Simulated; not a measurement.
# BiTe3 (R3m): electronic heat capacity and spin susceptibility from the density of states

These are results of an electronic-structure code, DFT PBE, scalar-relativistic, plane waves, PAW, not measurements.

Plane waves to 420 eV, a k mesh through Γ of 12×12×12 on the computed 4-atom cell and Gaussian smearing (0.10 eV); no spin polarisation.

Relaxed cell: R3m, a = 4.314 Å, b = 4.314 Å, c = 24.890 Å, α = 90.00°, β = 90.00°, γ = 120.00°, 4 atoms in the primitive cell. Whether it is the stable form of this composition wasn't checked.

The density of states at the Fermi level is 2.848 states/eV in the cell of 4 atoms (1 formula unit; both spins, tetrahedra on a 18×18×18 mesh).

Question: What Sommerfeld coefficient and Pauli susceptibility does this give?

Answer: Per formula unit N(E_F) = 2.848 states/eV. γ = (π²/3) k_B² N(E_F) N_A = 2.357 mJ/(mol K²) per state/eV, so γ = 6.7 mJ/(mol K²), a mole of formula units. χ_P = μ_B² N(E_F) N_A = 3.23×10⁻⁵ emu/mol per state/eV gives 9.2×10⁻⁵ emu/mol. This is the bare band result: a measured γ of the same phase is as a rule larger by a factor 1 + λ from phonons and spin fluctuations, the spin part of χ is larger by the Stoner factor, and a measured χ also holds orbital and core terms. N(E_F) at one energy is sensitive to the mesh where the density of states has sharp peaks.

Spin-orbit coupling is left out, which matters for the bands of heavy elements.

Run time: a run of the PBE single point behind this (4 atoms in its input) took 7 min of wall time on one thread of Arm Neoverse V2, with a peak memory of 1.8 GiB. Command: `dft run input.yaml --threads 1 --pin off --max-ram 2560MiB --backend cpu --events-out ev --progress --plain --runs-dir out`. The host was shared, and the program was a development build.
